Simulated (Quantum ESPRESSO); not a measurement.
## HfCo under changes of volume

One of the cells (15.837 Å³/atom); the others are scaled copies at fixed shape and fractional positions:

```
Hf Co
1.0
     3.16400    0.00000    0.00000
     0.00000    3.16400    0.00000
     0.00000    0.00000    3.16400
Hf Co
1 1
Direct
  0.50000 0.50000 0.50000
  0.00000 0.00000 0.00000
```

```yaml
Program: Quantum ESPRESSO 7.5
Functional: PBE
Potentials_or_basis: SSSP 1.3 efficiency PBE
Cutoff: 816 eV
Density_cutoff: 5987 eV
k_mesh: 8 × 8 × 8
Occupations: fermi-dirac, width 0.05 eV
Spin: collinear spin, ferromagnetic start
Starting_moments: "[0.0, 2.0] μB"
```

```tsv
volume (Å³/atom)	energy over the lowest point (meV/atom)	pressure (GPa)	moment (μB per cell)
14.887	43.86	10.5	0.50
15.204	17.45	8.0	0.88
15.520	?	?	?
15.837	0.00	0.9	0.90
16.154	23.86	-4.4	0.26
16.787	51.81	-9.9	0.16
```

Task: What does the run at 15.520 Å³/atom give?

Result: Energy over the lowest point 5.18 meV/atom; pressure 4.2 GPa; moment 0.89 μB per cell.

The energies don't lie on one smooth curve, so no fit is given. The run at 16.154 Å³/atom lies farthest off, from a change of basis, grid or state.

Energies are extrapolated to zero smearing.

Timing: 6 timed runs behind this (PBE single point; inputs of 2 atoms) took 89 s to 2.1 min of wall time each (median 1.8 min), on one thread of Arm Neoverse V2. Launch command: `OMP_NUM_THREADS=1 pw.x -in pw.in > pw.out`. The hosts were shared with other jobs, which can slow a run.
